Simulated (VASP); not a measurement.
Set up this calculation in VASP 6.6.1, as the native input.

| Quantity | Value |
| --- | --- |
| Task | relaxation of cell and atoms |
| Functional | PBEsol |
| Potentials or basis | VASP PAW PBE potentials, release 64 (Ti_sv, Si) |
| Cutoff | 600 eV |
| k mesh | 6 × 8 × 8 |
| Occupations | fermi-dirac, width 0.05 eV |
| Spin | no spin polarisation |
| Ladder | gaps |
| Further INCAR settings | ALGO = Normal; EDIFF = 1e-07; IBRION = 2; EDIFFG = -0.005; NSW = 40; ISIF = 3 |

The structure of TiSi lies in POSCAR:

```
TiSi
1.0
    3.7989490000      0.0000000000      0.0000000000
    0.0000000000      1.8066970000      2.1394810000
    0.0000000000     -1.8066970000      2.1394810000
Ti Si
1 1
Direct
    0.0000000000      0.0448360000      0.0448360000
    0.5000000000      0.5566640000      0.5566640000
```

The cell comes from a database or a generator and needn't be the stable form of this composition.

The input as run:

INCAR

```
  ALGO = Normal
  EDIFF = 1E-7
  EDIFFG = -0.005
  ENCUT = 600
  GGA = PS
  IBRION = 2
  ISIF = 3
  ISMEAR = -1
  LASPH = T
  LCHARG = F
  LREAL = F
  LWAVE = F
  NELM = 100
  NSW = 40
  PREC = Accurate
  SIGMA = 0.05
```

KPOINTS

```
k-points
0
Gamma
  6 8 8
```

Potentials or basis: VASP PAW PBE potentials, release 64 (Ti_sv, Si).

Run with:

```sh
$ cat potpaw_PBE.64/Ti_sv/POTCAR potpaw_PBE.64/Si/POTCAR > POTCAR
$ mpirun -np 1 vasp_std > vasp.out
```

Results of the run:

- Relaxed volume: 14.10 Å³/atom
- Relaxed cell: a = 3.811 Å, b = 2.728 Å, c = 2.728 Å, α = 83.69°, β = 90.00°, γ = 90.00°
- Space group after relaxing (to 0.05 Å): Cmmm (No. 65)
- Energy gained by relaxing: 14.4 meV/atom
- Ionic steps: 14
- Pressure after relaxing: 0.0 GPa
- Band gap on the k mesh: none (metal or under the smearing width)

Caveat: the PAW data sets were made with another functional, which shifts forces and pressure a little.

Wall time 3.7 min on 1 thread of Intel(R) Xeon(R) Platinum 8259CL CPU @ 2.50GHz (Skylake/Cascade Lake), on a shared host, peak memory 0.18 GiB.
